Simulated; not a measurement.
# MgTl, one cell by several methods

```xyz
2
Lattice="3.6350 0.0000 0.0000 0.0000 3.6350 0.0000 0.0000 0.0000 3.6350" Properties=species:S:1:pos:R:3 pbc="T T T"
Mg    0.0000    0.0000    0.0000
Tl    1.8175    1.8175    1.8175
```

Atoms are numbered in the order listed.

The geometry is COD entry 1523145, unchecked; take it as a test cell. It is an old determination, and later ones may differ.

Levels of theory: DFT, PBE, PAW with the program's default frozen-core files, fully relativistic files with spin-orbit coupling; DFT, PBE, all-electron LAPW, Dirac equation with spin-orbit coupling.

For PAW: a Γ-centred 10×10×10 k mesh, Fermi–Dirac smearing of 0.08 eV, cutoff 420 eV, no spin polarisation. LAPW targets a basis error of 1 meV/atom. The runs share mesh, smearing and spin set-up. Plane-wave (PAW) pressures include the program's estimate of the Pulay term.

Stress and pressure are positive in compression.

Levels count from the Fermi level.

```csv
quantity,PAW,LAPW
pressure (GPa),1.08,1.08
highest filled level at X (eV),-4.896,-4.896
lowest empty level at X (eV),3.921,3.922
highest filled level at R (eV),-1.139,-1.139
lowest empty level at R (eV),0.156,0.156
```

PAW's pressure differs from the LAPW value by about 0.01 GPa or less.

Of two timed runs behind this (inputs of 2 atoms), the shorter needed 16 s of wall time and the longer 94 s, on one thread (processor not recorded). The program was a development build.
